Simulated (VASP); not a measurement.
# Mg2Si (Fm-3m) in VASP: notebook, part 2 of 2

VASP 6.6.1. Earlier steps stand in the parts before.

## Step 3: Single point, PBEsol

Contents of INCAR:

```
PREC = Accurate
ENCUT = 520
EDIFF = 1E-6
ISMEAR = 0
SIGMA = 0.1
LREAL = False
LASPH = True
NELM = 60
ALGO = Fast
ISIF = 2
LWAVE = False
LCHARG = False
GGA = PS
```

Contents of KPOINTS:

```
regular mesh
0
Gamma
  10 10 10
```

Contents of POSCAR:

```
Mg2Si
1.0
    0.0000000000      3.1698179200      3.1698179200
    3.1698179200      0.0000000000      3.1698179200
    3.1698179200      3.1698179200      0.0000000000
Mg Si
2 1
Direct
    0.2500000000      0.2500000000      0.2500000000
    0.7500000000      0.7500000000      0.7500000000
    0.0000000000      0.0000000000      0.0000000000
```

Potentials or basis: VASP PAW PBE potentials, release 64 (Mg, Si).

Started as:

```console
cat potpaw_PBE.64/Mg/POTCAR potpaw_PBE.64/Si/POTCAR > POTCAR
mpirun -np 1 vasp_std > vasp.out
```

OUTCAR:

```text
PREC = Accurate
   ENCUT = 520
   EDIFF = 1E-6
   ISMEAR = 0
   LREAL = False
   LASPH = True
   NELM = 60
   ISIF = 2
   GGA = PS

 ion  position               nearest neighbor table
   1  0.250  0.250  0.250-   3 2.75   3 2.75   3 2.75   3 2.75   2 3.17   2 3.17   2 3.17   2 3.17
                             2 3.17   2 3.17
   2  0.750  0.750  0.750-   3 2.75   3 2.75   3 2.75   3 2.75   1 3.17   1 3.17   1 3.17   1 3.17
                             1 3.17   1 3.17
   3  0.000  0.000  0.000-   2 2.75   2 2.75   2 2.75   1 2.75   2 2.75   1 2.75   1 2.75   1 2.75

  LATTYP: Found a face centered cubic cell.
 ALAT       =     6.3396358400

  Lattice vectors:

 A1 = (   0.0000000000,   3.1698179200,   3.1698179200)
 A2 = (   3.1698179200,   0.0000000000,   3.1698179200)
 A3 = (   3.1698179200,   3.1698179200,   0.0000000000)

Analysis of symmetry for initial positions (statically):
=====================================================================
 Subroutine PRICEL returns:
 Original cell was already a primitive cell.

 Routine SETGRP: Setting up the symmetry group for a
 face centered cubic supercell.

[... 179 lines left out ...]
  band No.  band energies     occupation
      1      -5.5610      2.00000
      2       3.5808      1.72354
      3       3.5808      1.72354
      4       3.5808      1.72354
      5       5.4271      0.00000
      6       6.1333      0.00000
      7       6.1333      0.00000
      8       6.1333      0.00000
[... 243 lines left out ...]
 k-point    24 :       0.4000    0.3000    0.0000
  band No.  band energies     occupation
      1      -4.1799      2.00000
      2       0.0099      2.00000
      3       1.5518      2.00000
      4       1.9262      2.00000
      5       4.3493      0.00000
      6       4.8831      0.00000
      7       9.0383      0.00000
      8       9.1328      0.00000

 [... further k-points ...]

------------------------ aborting loop because EDIFF is reached ----------------------------------------

  FORCE on cell =-STRESS in cart. coord.  units (eV):
  Direction    XX          YY          ZZ          XY          YZ          ZX
  --------------------------------------------------------------------------------------
  -------------------------------------------------------------------------------------
  Total       -0.1516945     -0.1516945     -0.1516945      0.0000000      0.0000000     -0.0000000
  in kB       -3.8154655     -3.8154655     -3.8154655      0.0000000      0.0000000     -0.0000000
  external PRESSURE =      -3.8154655 kB  Pullay stress =       0.0000000 kB

 VOLUME and BASIS-vectors are now :
 -----------------------------------------------------------------------------
  energy-cutoff  :      520.00
  volume of cell :       63.70
      direct lattice vectors                 reciprocal lattice vectors
     0.000000000  3.169817920  3.169817920    -0.157737767  0.157737767  0.157737767
     3.169817920  0.000000000  3.169817920     0.157737767 -0.157737767  0.157737767
     3.169817920  3.169817920  0.000000000     0.157737767  0.157737767 -0.157737767

 POSITION                                       TOTAL-FORCE (eV/Angst)
 -----------------------------------------------------------------------------------
      1.58491      1.58491      1.58491         0.000000      0.000000     -0.000000
      4.75473      4.75473      4.75473        -0.000000     -0.000000      0.000000
      0.00000      0.00000      0.00000        -0.000000      0.000000      0.000000
 -----------------------------------------------------------------------------------
    total drift:                               -0.000000     -0.000000     -0.000000

  FREE ENERGIE OF THE ION-ELECTRON SYSTEM (eV)
  ---------------------------------------------------
  free  energy   TOTEN  =        -9.6717977780 eV

  energy  without entropy=       -9.6714311825  energy(sigma->0) =       -9.67161448
```

OSZICAR:

```text
N       E                     dE             d eps       ncg     rms          rms(c)
DAV:   1     0.589982929079E+01    0.58998E+01   -0.28163E+03   752   0.729E+02
DAV:   2    -0.980420248918E+01   -0.15704E+02   -0.15167E+02  1032   0.667E+01
DAV:   3    -0.102148989210E+02   -0.41070E+00   -0.40298E+00   960   0.119E+01
DAV:   4    -0.102174461930E+02   -0.25473E-02   -0.25473E-02  1184   0.107E+00
DAV:   5    -0.102174529240E+02   -0.67310E-05   -0.67308E-05  1024   0.409E-02    0.350E+00
RMM:   6    -0.974392332355E+01    0.47353E+00   -0.61139E-01   760   0.370E+00    0.192E+00
RMM:   7    -0.967502824406E+01    0.68895E-01   -0.36803E-01   774   0.301E+00    0.809E-01
RMM:   8    -0.967417674916E+01    0.85149E-03   -0.38678E-02   775   0.128E+00    0.266E-01
RMM:   9    -0.967166591890E+01    0.25108E-02   -0.99802E-03   852   0.606E-01    0.107E-01
RMM:  10    -0.967220698192E+01   -0.54106E-03   -0.29343E-03   856   0.349E-01    0.108E-01
RMM:  11    -0.967179876851E+01    0.40821E-03   -0.99346E-04   799   0.190E-01    0.230E-02
RMM:  12    -0.967179711912E+01    0.16494E-05   -0.12894E-04   832   0.768E-02    0.127E-02
RMM:  13    -0.967179777796E+01   -0.65884E-06   -0.75167E-06   872   0.260E-02
   1 F= -.96717978E+01 E0= -.96716145E+01  d E =-.366595E-03
```

Run time: 11 s. Hardware: 1 thread of Intel Xeon 6975P-C (Granite Rapids), shared host; peak memory 0.21 GiB.

Results:

```
Free energy            : -9.6718 eV
Pressure               : -0.4 GPa
Band gap on the k mesh : 0.12 eV, indirect (least direct gap 1.85 eV)
```

Caveat: the PAW data sets were made with another functional, which shifts forces and pressure a little. A k mesh can miss the band edges.

## Step 4: Relaxation of cell and atoms, PBEsol

Contents of INCAR:

```
SYSTEM = Mg2Si
  PREC = Accurate
  ENCUT = 580
  EDIFF = 1E-7
  ISMEAR = 0
  SIGMA = 0.1
  LREAL = .FALSE.
  LASPH = .TRUE.
  NELM = 60
  ALGO = Fast
  ISIF = 3
  LWAVE = .FALSE.
  LCHARG = .FALSE.
  GGA = PS
  IBRION = 2
  NSW = 90
  EDIFFG = -0.005
```

Contents of KPOINTS:

```
Automatic mesh
0
G
  10 10 10
  0 0 0
```

POSCAR is that of step 3.

Started as:

```console
cat potpaw_PBE.64/Mg/POTCAR potpaw_PBE.64/Si/POTCAR > POTCAR
mpirun -np 1 vasp_std > vasp.out
```

Run time: 19 s. Hardware: 1 thread of Intel Xeon 6975P-C (Granite Rapids), shared host; peak memory 0.22 GiB.

It converged, with:

* Free energy: -9.6725 eV
* Relaxed volume: 21.07 Å³/atom
* Relaxed cell: a = 4.471 Å, b = 4.471 Å, c = 4.471 Å, α = 60.00°, β = 60.00°, γ = 60.00°
* Space group after relaxing (to 0.05 Å): Fm-3m (No. 225)
* Energy gained by relaxing: 0.2 meV/atom
* Ionic steps: 2
* Pressure after relaxing: 0.0 GPa
* Band gap on the k mesh: 0.11 eV, indirect (least direct gap 1.89 eV)

The path:
```
step  energy change (eV)  largest force (eV/Å)  pressure (GPa)  volume (Å³)
   1              0.0000                0.0000           -0.40        63.70
   2             -0.0006                0.0000            0.03        63.21
```

Final structure:
```xyz
3
Lattice="0.0000 3.1618 3.1618 3.1618 0.0000 3.1618 3.1618 3.1618 0.0000" Properties=species:S:1:pos:R:3 pbc="T T T"
Mg    1.5809    1.5809    1.5809
Mg    4.7426    4.7426    4.7426
Si    3.1618    0.0000    3.1618
```

Levels at points of the mesh, in eV from the valence-band top:
| k point | band 2 | band 3 | band 4 | band 5 | band 6 | band 7 |
| --- | --- | --- | --- | --- | --- | --- |
| (0.00, 0.00, 0.00) | 0.00 | 0.00 | 0.00 | 1.89 | 2.56 | 2.56 |
| (0.50, 0.00, 0.00) | -4.82 | -0.71 | -0.71 | 1.29 | 2.52 | 2.52 |
| (0.50, 0.50, 0.00) | -4.47 | -1.97 | -1.97 | 0.11 | 0.41 | 7.95 |

Caveat: the PAW data sets were made with another functional, which shifts forces and pressure a little. As with any semilocal functional, this PBEsol gap is likely too small.

## Step 5: Relaxation of cell and atoms, RPBE

INCAR: that of step 4 with these lines changed.

```diff
@@ -2,3 +2,3 @@
   PREC = Accurate
-  ENCUT = 580
+  ENCUT = 600
   EDIFF = 1E-7
@@ -13,3 +13,3 @@
   LCHARG = .FALSE.
-  GGA = PS
+  GGA = RP
   IBRION = 2
```

KPOINTS is that of step 4.

POSCAR is that of step 4.

Started as:

```console
cat potpaw_PBE.64/Mg/POTCAR potpaw_PBE.64/Si/POTCAR > POTCAR
mpirun -np 1 vasp_std > vasp.out
```

Wall time 28 s (1 thread of Intel Xeon 6975P-C (Granite Rapids), shared host); peak memory 0.23 GiB.

Results (log left out):

| Quantity | Value |
| --- | --- |
| Free energy | -8.3077 eV |
| Relaxed volume | 21.96 Å³/atom |
| Relaxed cell | a = 4.533 Å, b = 4.533 Å, c = 4.533 Å, α = 60.00°, β = 60.00°, γ = 60.00° |
| Space group after relaxing (to 0.05 Å) | Fm-3m (No. 225) |
| Energy gained by relaxing | 4.1 meV/atom |
| Ionic steps | 3 |
| Pressure after relaxing | 0.0 GPa |
| Band gap on the k mesh | 0.28 eV, indirect (least direct gap 1.81 eV) |

The path:
```
step  energy change (eV)  largest force (eV/Å)  pressure (GPa)  volume (Å³)
   1              0.0000                0.0000            1.87        63.70
   2             -0.0122                0.0000           -0.11        66.01
   3             -0.0123                0.0000            0.00        65.87
```

Final structure:
```yaml
crystal:
  lattice:
    - [0.00000, 3.20542, 3.20542]
    - [3.20542, 0.00000, 3.20542]
    - [3.20542, 3.20542, 0.00000]
  atoms:
    - { symbol: Mg, position: [0.25000, 0.25000, 0.25000] }
    - { symbol: Mg, position: [0.75000, 0.75000, 0.75000] }
    - { symbol: Si, position: [0.00000, 0.00000, 0.00000] }
```

Levels at points of the mesh, in eV from the valence-band top:
| k point | band 2 | band 3 | band 4 | band 5 | band 6 | band 7 |
| --- | --- | --- | --- | --- | --- | --- |
| (0.00, 0.00, 0.00) | 0.00 | 0.00 | 0.00 | 1.81 | 2.56 | 2.56 |
| (0.50, 0.00, 0.00) | -4.64 | -0.69 | -0.69 | 1.24 | 2.56 | 2.56 |
| (0.50, 0.50, 0.00) | -4.32 | -1.90 | -1.90 | 0.28 | 0.44 | 7.83 |

Caveat: the PAW data sets were made with another functional, which shifts forces and pressure a little. A hybrid or GW would open this gap; RPBE tends to underestimate it.

## Step 6: Overview

```csv
task,level,cell,k mesh,cutoff (eV),mesh quality,gap on the mesh (eV),pressure (GPa),relaxed volume (Å³/atom)
relaxation of cell and atoms,PBEsol,relaxed,4 × 4 × 4,600,coarse,0.08,0.0,21.05
single point,PBEsol,as given,10 × 10 × 10,520,not flagged,0.12,-0.4,-
relaxation of cell and atoms,PBEsol,relaxed,10 × 10 × 10,580,not flagged,0.11,0.0,21.07
relaxation of cell and atoms,RPBE,relaxed,10 × 10 × 10,600,not flagged,0.28,0.0,21.96
```

Alike in all rows: potentials or basis VASP PAW PBE potentials, release 64 (Mg, Si); no spin polarisation; smearing gaussian 0.1 eV.

Caveats: some runs use coarse meshes; the PAW data sets were made with another functional, which shifts forces and pressure a little.

Total energies depend on the potentials used, so only differences within one code and one set of settings carry meaning.
